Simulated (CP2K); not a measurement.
Set up this calculation in CP2K 2026.2, as the native input.

```
Task                                : single point
Functional                          : LDA
Potentials or basis                 : GTH_POTENTIALS Cu GTH-PADE-q11, Cl GTH-PADE-q7; DZVP-MOLOPT-SR-GTH basis
Density cutoff                      : 6123 eV
k mesh                              : 6 × 6 × 3
Occupations                         : fermi-dirac, width 0.05 eV
Spin                                : no spin polarisation
Hubbard terms                       : Cu d U = 2.0 eV
SCF solver                          : diagonalisation with k points
Quickstep method                    : GPW
EPS_DEFAULT                         : 1.0E-10
EPS_SCF                             : 1.0E-6
MAX_SCF                             : 100
SCF_GUESS                           : ATOMIC
k points reduced by the point group : yes
Mesh centred on Gamma               : yes
CHOLESKY                            : OFF
EPS_EIGVAL                          : 1.0E-7
MIXING METHOD                       : BROYDEN_MIXING
MIXING ALPHA                        : 0.4
NBUFFER                             : 8
NGRIDS                              : 4
Basis sets                          : Cu DZVP-MOLOPT-SR-GTH-q11, Cl DZVP-MOLOPT-SR-GTH-q7
Potentials                          : Cu GTH-PADE-q11 of GTH_POTENTIALS, Cl GTH-PADE-q7 of GTH_POTENTIALS
ADDED_MOS                           : [20]
PLUS_U_METHOD                       : MULLIKEN
REL_CUTOFF (Ry)                     : 60 Ry
MIXING BETA (1/bohr)                : 1.5 1/bohr
CUTOFF of the grids                 : 450 Ry
```

Crystal: CuCl.

```
CELL_PARAMETERS angstrom
3.91000 0.00000 0.00000
-1.95500 3.38616 0.00000
0.00000 0.00000 6.42000
ATOMIC_POSITIONS crystal
Cu 0.66667 0.33333 0.50000
Cu 0.33333 0.66667 0.00000
Cl 0.66667 0.33333 0.88500
Cl 0.33333 0.66667 0.38500
```

These files were run (other wordings do the same):

cucl_scf.inp

```
&GLOBAL
  PROJECT cucl_scf
  RUN_TYPE ENERGY_FORCE
  PRINT_LEVEL LOW
&END GLOBAL
&FORCE_EVAL
  METHOD QS
  STRESS_TENSOR ANALYTICAL
  &DFT
    BASIS_SET_FILE_NAME BASIS_MOLOPT
    POTENTIAL_FILE_NAME GTH_POTENTIALS
    PLUS_U_METHOD MULLIKEN
    &MGRID
      CUTOFF 450
      REL_CUTOFF 60
      NGRIDS 4
    &END MGRID
    &QS
      METHOD GPW
      EPS_DEFAULT 1.0E-10
    &END QS
    &KPOINTS
      SCHEME MONKHORST-PACK 6 6 3
      GAMMA_CENTERED T
      SYMMETRY T
      SYMMETRY_BACKEND SPGLIB
    &END KPOINTS
    &SCF
      SCF_GUESS ATOMIC
      EPS_SCF 1.0E-6
      MAX_SCF 100
      ADDED_MOS 20
      CHOLESKY OFF
      EPS_EIGVAL 1.0E-7
      &DIAGONALIZATION ON
        ALGORITHM STANDARD
      &END DIAGONALIZATION
      &MIXING ON
        METHOD BROYDEN_MIXING
        ALPHA 0.4
        BETA 1.5
        NBUFFER 8
      &END MIXING
      &SMEAR ON
        METHOD FERMI_DIRAC
        ELECTRONIC_TEMPERATURE [K] 580.226
      &END SMEAR
    &END SCF
    &XC
      &XC_FUNCTIONAL
        &LDA_X
        &END LDA_X
        &LDA_C_PW
        &END LDA_C_PW
      &END XC_FUNCTIONAL
    &END XC
    &PRINT
      &KPOINTS ON
      &END KPOINTS
      &MULLIKEN ON
      &END MULLIKEN
      &MO ON
        ENERGIES T
        OCCUPATION_NUMBERS T
        &EACH
          QS_SCF 0
        &END EACH
        ADD_LAST NUMERIC
      &END MO
    &END PRINT
  &END DFT
  &SUBSYS
    &CELL
      ABC 3.9100000000 3.9100000000 6.4200000000
      ALPHA_BETA_GAMMA 90.0000000000 90.0000000000 120.0000000000
      PERIODIC XYZ
    &END CELL
    &COORD
      SCALED
      Cu  0.6666666667 0.3333333333 0.5000000000
      Cu  0.3333333333 0.6666666667 0.0000000000
      Cl  0.6666666667 0.3333333333 0.8850000000
      Cl  0.3333333333 0.6666666667 0.3850000000
    &END COORD
    &KIND Cu
      BASIS_SET DZVP-MOLOPT-SR-GTH-q11
      POTENTIAL GTH-PADE-q11
      &DFT_PLUS_U
        L 2
        U_MINUS_J [eV] 2.0
      &END DFT_PLUS_U
    &END KIND
    &KIND Cl
      BASIS_SET DZVP-MOLOPT-SR-GTH-q7
      POTENTIAL GTH-PADE-q7
    &END KIND
    &PRINT
      &ATOMIC_COORDINATES ON
      &END ATOMIC_COORDINATES
      &CELL ON
      &END CELL
    &END PRINT
  &END SUBSYS
  &PRINT
    &FORCES ON
    &END FORCES
    &STRESS_TENSOR ON
    &END STRESS_TENSOR
  &END PRINT
&END FORCE_EVAL
```

Potentials or basis: GTH_POTENTIALS Cu GTH-PADE-q11, Cl GTH-PADE-q7; DZVP-MOLOPT-SR-GTH basis.

The run is started by

```sh
$ OMP_NUM_THREADS=1 cp2k.psmp -i cucl_scf.inp -o cucl_scf.out
```

Results of the run:

- Largest force: 0.068 eV/Å
- Band gap on the k mesh: 1.08 eV, direct
- Mulliken charges: Cu +0.12; Cl -0.12 e

Caveat: Mulliken charges move with the basis; the U term came out negative, which shows unphysical Mulliken occupations; this program's U acts on Mulliken populations of all basis functions of the shell, so it isn't the U of plane-wave codes; energies scatter by some meV and the pressure isn't listed; the basis of atomic orbitals isn't converged, which shifts pressures, moduli and gaps.

It took 55 s on 1 thread of AMD EPYC 7R43 64-Core Processor (Zen 3), with other jobs on the host, peak memory 0.4 GiB.
